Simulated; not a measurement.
CuO (Tenorite):

```xyz
4
Lattice="2.3447 -1.7134 0.0000 2.3447 1.7134 0.0000 -0.8606 0.0000 5.0594" Properties=species:S:1:pos:R:3 pbc="T T T"
Cu    0.7420   -0.8457    2.5297
Cu    1.1723    0.8457    0.0000
O     1.6421    0.2841    3.8133
O     2.0724   -0.2841    1.2836
```

* Program: an electronic-structure code
* Task: relaxation of cell and atoms
* Functional: PBE
* Dispersion: D3(BJ)
* Potentials or basis: built-in PAW
* Cutoff: 420 eV (not typed: the program's choice for these potentials)
* k mesh: 10 × 10 × 5
* Occupations: fermi-dirac, width 0.05 eV
* Spin: no spin polarisation

At the start: volume 10.16 Å³/atom.

Where does the relaxation end?

It ends after 22 steps and the volume is 10.90 Å³/atom (+7.2 %); space group P4_2/mmc (No. 131, to 0.05 Å).

The path:
```
step  energy change (eV)  largest force (eV/Å)  volume (Å³)
   1              0.0000                0.7578        40.65
   2             -0.0338                0.5794        41.15
   3             -0.0895                0.1373        41.58
   4             -0.0952                0.0553        42.66
   5             -0.1034                0.0116        42.49
   6             -0.1038                0.0022        42.56
   7             -0.1039                0.0002        42.54
   8             -0.1327                0.0019        42.54
   9             -0.1455                0.0654        43.16
  10             -0.1476                0.0221        43.36
  11             -0.1478                0.0031        43.35
  12             -0.1479                0.0003        43.35
  13             -0.1591                0.0019        43.35
  14             -0.1623                0.0016        43.54
  15             -0.1627                0.0008        43.49
  16             -0.1625                0.0001        43.55
  17             -0.1650                0.0007        43.55
  18             -0.1655                0.0003        43.58
  19             -0.1656                0.0006        43.59
  20             -0.1659                0.0005        43.59
  21             -0.1660                0.0006        43.59
  22             -0.1660                0.0006        43.59
```

Final structure:
```cif
data_structure
_symmetry_space_group_name_H-M 'P 1'
_symmetry_Int_Tables_number 1
_cell_length_a 2.9118
_cell_length_b 2.9118
_cell_length_c 5.1415
_cell_angle_alpha 90.015
_cell_angle_beta 90.015
_cell_angle_gamma 89.664
_cell_volume 43.59
loop_
_atom_site_label
_atom_site_type_symbol
_atom_site_fract_x
_atom_site_fract_y
_atom_site_fract_z
_atom_site_occupancy
Cu1 Cu 0.49422 0.99426 0.50185 1
Cu2 Cu 0.99426 0.49422 0.00185 1
O1 O 0.49413 0.49439 0.75185 1
O2 O 0.49439 0.49413 0.25185 1
```

Caveat: the plane-wave basis is chosen anew once the cell has moved, so the energies of steps on either side of that aren't comparable; the pressure holds a Pulay correction of +0.7 GPa for the finite cutoff; the run has no spin polarisation; pairwise dispersion overbinds metals, which lowers pressure and volume.

The PBE+D3(BJ) cell relaxation behind this (4 atoms in its input) took 3.4 min of wall time on 2 threads of Arm Neoverse V1, with a peak memory of 0.42 GiB. Command: `dft run input.yaml --threads 2 --pin off --max-ram 5632MiB --backend cpu --events-out ev --progress --plain --runs-dir out`. The host was shared, so the time is rough. The program was a development build.
